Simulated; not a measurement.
# CrTe2: the effect of fixed moment

Crystal: CrTe2.

```
Te Cr
1.0
     3.86326    0.00000    0.00000
    -1.93163    3.34568    0.00000
     0.00000    0.00000    6.19955
Te Cr
2 1
Direct
  0.66667 0.33333 0.74788
  0.33333 0.66667 0.25212
  0.00000 0.00000 0.50000
```

The cell is a database's computed one.

Alike in all runs:

```yaml
Program: an electronic-structure code
Task: single point
Functional: PBE
Potentials_or_basis: built-in PAW
Cutoff: "420 eV (not typed: the program's choice for these potentials)"
k_mesh: 7 × 7 × 4
Occupations: fermi-dirac, width 0.05 eV
```

```tsv
fixed moment	spin	starting moments	energy over the lowest run (meV/atom)	pressure (GPa)	largest force (eV/Å)
0	collinear spin, program default start	-	?	?	?
0.8	collinear spin, ferromagnetic start	[0.0, 0.0, 0.8] μB	243.5	-4.0	0.14
1.5	collinear spin, ferromagnetic start	[0.0, 0.0, 1.5] μB	122.1	-2.2	0.05
2.2	collinear spin, ferromagnetic start	[0.0, 0.0, 2.2] μB	0.0	-0.8	0.01
3	collinear spin, ferromagnetic start	[0.0, 0.0, 3.0] μB	19.6	0.0	0.07
3.8	collinear spin, ferromagnetic start	[0.0, 0.0, 3.8] μB	163.7	1.7	0.04
4.5	collinear spin, ferromagnetic start	[0.0, 0.0, 4.5] μB	369.3	3.6	0.17
6	collinear spin, ferromagnetic start	[0.0, 0.0, 6.0] μB	996.0	8.9	1.29
```

Task: What does the run with fixed moment 0 give?

Result: Energy over the lowest run 302.7 meV/atom; pressure -4.9 GPa; largest force 0.12 eV/Å.

Worked out: A parabola through the other rows of the energy over the lowest run, of slope -397 meV/atom per unit of fixed moment there, extrapolates to 512.5 meV/atom, against the run's 302.7. A parabola through the other rows of the pressure, of slope 0.783 GPa per unit of fixed moment there, extrapolates to -4.3 GPa, against the run's -4.9. A parabola through the other rows of the largest force, of slope -0.525 eV/Å per unit of fixed moment there, extrapolates to 0.57 eV/Å, against the run's 0.12.

Caveats: this functional lacks dispersion, which binds the layers, so the pressure and a relaxed spacing across them are unreliable; the total moment is fixed, so each spin has its own Fermi level; the thresholds are loose for stress; a cell with one magnetic atom can't hold antiferromagnetic order, which such compounds often take (some runs); forces of over 1 eV/Å show positions far from the minimum, so gaps and moduli don't describe the material at rest (some runs).

Run times: 8 timed runs behind this (PBE single point; inputs of 3 atoms) took 2.6 to 8.4 s of wall time each (median 6.4 s), on 2 threads of Arm Neoverse V1. Launch command: `dft run input.yaml --threads 2 --pin off --max-ram 5632MiB --backend cpu --events-out ev --progress --plain --runs-dir out`. The hosts were shared, so the times are rough. The program was a development build.
